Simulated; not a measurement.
ZrSiO4: S on an O site

Computed with a plane-wave PAW code (scalar-relativistic, PAW set soft_2): PBEsol, no spin polarisation, 420 eV cutoff, k-mesh 2×2×2.

The relaxed host crystal (Kohn–Sham gap 4.70 eV):

```
CELL_PARAMETERS angstrom
-3.30809 3.30809 2.98847
3.30809 -3.30809 2.98847
3.30809 3.30809 -2.98847
ATOMIC_POSITIONS crystal
Zr 0.00000 0.00000 0.00000
Zr 0.75000 0.25000 0.50000
Si 0.50000 0.50000 0.00000
Si 0.25000 0.75000 0.50000
O 0.13461 0.31898 0.81563
O 0.06898 0.75335 0.68437
O 0.06898 0.38461 0.31563
O 0.50335 0.31898 0.18437
O 0.68102 0.49665 0.81563
O 0.61539 0.93102 0.68437
O 0.24665 0.93102 0.31563
O 0.68102 0.86539 0.18437
```

Supercell of 36 atoms, rows of the matrix [[0,-1,-1],[1,0,1],[-2,-1,0]] times the cell vectors; S on an O site at (0.135, 0.319, 0.816) in fractions of the cell above. Atoms are relaxed at the host's cell.

Problem. How does the lattice relax around the defect, and where do the electrons go?

Solution. Distances from the S atom (Å), by shell of the perfect crystal:

| shell | perfect crystal | relaxed, charge 0 |
| --- | --- | --- |
| 1 Si | 1.63 | 1.98 |
| 1 Zr | 2.13 | 2.30 |
| 1 Zr | 2.26 | 2.49 |
| 2 O | 2.46 (2.44 to 2.48) | 2.58 (2.52 to 2.63) |

| charge | gap of the cell on the mesh (eV) | carriers |
| --- | --- | --- |
| 0 | 3.69 | none in the bands |

On this mesh the host's own supercell has a gap of 4.73 eV.

Formation energy of the neutral defect: 5.71 eV, taking atoms from and to the elements' standard states (no corrections for gases), so it belongs to those chemical potentials alone.

Relaxed cell at charge 0:

```
ZrSiO4 S_O charge 0
1.0
    -6.6162    0.0000    0.0000
     0.0000    6.6162    0.0000
     3.3081   -3.3081   -8.9654
Zr Si S O
6 6 1 23
Direct
  0.3337 0.3281 0.6674
  0.6632 0.6712 0.3264
  0.0054 0.0011 0.0107
  0.2497 0.7507 0.4993
  0.5841 0.0879 0.1683
  0.9224 0.3906 0.8449
  0.8220 0.8663 0.6440
  0.1685 0.1690 0.3371
  0.5000 0.4969 0.0000
  0.7505 0.2511 0.5010
  0.0850 0.5812 0.1701
  0.4181 0.9153 0.8362
  0.8863 0.6877 0.7726
  0.2267 0.0404 0.4534
  0.5619 0.3786 0.1238
  0.6213 0.2853 0.6176
  0.9589 0.6372 0.2871
  0.2956 0.9827 0.9583
  0.9963 0.2853 0.6176
  0.3283 0.6372 0.2871
  0.6627 0.9827 0.9583
  0.2288 0.4133 0.4576
  0.5585 0.7438 0.1169
  0.8955 0.0777 0.7910
  0.9535 0.8066 0.5319
  0.2934 0.1092 0.2171
  0.6250 0.4302 0.8813
  0.6943 0.3891 0.3887
  0.0259 0.7056 0.0518
  0.3568 0.0363 0.7137
  0.6854 0.0110 0.3707
  0.0267 0.3346 0.0534
  0.3573 0.6702 0.7145
  0.9237 0.1092 0.2171
  0.2563 0.4302 0.8813
  0.5784 0.8066 0.5319
```

Caveats: semilocal functionals make gaps too small, which shifts levels too; small supercell, so energies and levels can be off by tenths of an eV; the atoms kept the symmetry of the start, so a distorted state could lie lower.

Cost: 4 of the runs behind this (inputs of 12 to 36 atoms) took 2.4 to 42 s of wall time each, on 8 threads of Arm Neoverse V1. Of these: PBEsol single point (36 atoms), 2.4 s; PBEsol cell relaxation (12 atoms), 16 s; PBEsol relaxation (36 atoms), 42 s. Launch command: `dft run input.yaml --threads 8 --pin off --max-ram 16384MiB --backend cpu --events-out ev --progress --plain --runs-dir out`. Each time covers all that its run computed. The machines were shared, and the program was a development build.
